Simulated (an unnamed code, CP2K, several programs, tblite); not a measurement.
Energy against volume for LiAsF₆ (R-3) from a database of computed structures, at fixed shape and fractional coordinates, computed by several methods (PBE and r2SCAN, where shown, with plane waves in the unnamed code); the cell shown is that of r2SCAN. With free coordinates or axes held, a curve is too stiff, and on another method's shape its minimum isn't the method's own volume. It is trigonal, R-3 (No. 148); conventional cell a = 4.944 Å, c = 13.071 Å, 11.53 Å³ an atom. Li is surrounded by 6 F at 2.02 Å; As is surrounded by 6 F at 1.74 Å; F is surrounded by 1 As at 1.74 Å and 1 Li at 2.02 Å. No spin polarisation and no zero-point or thermal motion. Energies count from each curve's lowest point; fits are third-order Birch-Murnaghan.

```cif
data_structure
_symmetry_space_group_name_H-M 'R-3:H'
_symmetry_Int_Tables_number 148
_cell_length_a 4.9438
_cell_length_b 4.9438
_cell_length_c 13.0713
_cell_angle_alpha 90.000
_cell_angle_beta 90.000
_cell_angle_gamma 120.000
_cell_volume 276.67
loop_
_atom_site_label
_atom_site_type_symbol
_atom_site_symmetry_multiplicity
_atom_site_Wyckoff_symbol
_atom_site_fract_x
_atom_site_fract_y
_atom_site_fract_z
_atom_site_occupancy
Li1 Li 3 b 0.33333 0.66667 0.16667 1
As1 As 3 a 0.00000 0.00000 0.00000 1
F1 F 18 f 0.69552 0.96103 0.07680 1
```

PBE/DZVP (CP2K), on the shape of the cell shown:
```csv
V (Å³/atom),E (meV/atom)
10.145,191.12
10.836,84.63
11.528,25.13
12.220,0.00
12.911,0.10
```
V₀ = 12.55 Å³ an atom and B₀ = 91 GPa.

r2SCAN, on the shape of its own relaxed cell:
```csv
V (Å³/atom),E (meV/atom)
10.836,17.89
11.182,4.22
11.528,0.00
11.874,3.75
12.220,14.23
```
V₀ = 11.53 Å³ an atom and B₀ = 123 GPa.

**Question.** PBE, on the shape of its own relaxed cell, gives
```
V (Å³/atom)  E (meV/atom)
     12.282         15.62
     12.674          3.70
     13.066          0.00
     13.458          3.21
     13.850         12.31
```
What equilibrium volume and bulk modulus follow?

**Answer.** V₀ = 13.07 Å³ an atom and B₀ = 94 GPa.

PBE/SZV (CP2K), on the shape of the cell shown:

| V (Å³/atom) | E (meV/atom) |
| --- | --- |
| 10.145 | 577.50 |
| 10.836 | 357.34 |
| 11.528 | 196.57 |
| 12.220 | 80.92 |
| 12.911 | 0.00 |

The lowest point is an end point, so the minimum isn't bracketed.

GFN1-xTB (tblite), on the shape of the cell shown, as a cluster of 96 atoms at the zone centre:

| V (Å³/atom) | E (meV/atom) |
| --- | --- |
| 10.145 | 53.56 |
| 10.836 | 14.13 |
| 11.528 | 0.00 |
| 12.220 | 3.73 |
| 12.911 | 20.25 |

V₀ = 11.70 Å³ an atom and B₀ = 64 GPa.

Wall-clock times, where recorded: PBE single point in the unnamed code (5 runs, 8 atoms), 1.1 to 1.2 s each on 2 threads; r2SCAN single point in the unnamed code (5 runs, 8 atoms), 2.4 to 2.9 s each on 2 threads. They ran on AMD EPYC 9R45 (Zen 5). The hosts were shared, so the times are rough. The unnamed code was a development build.
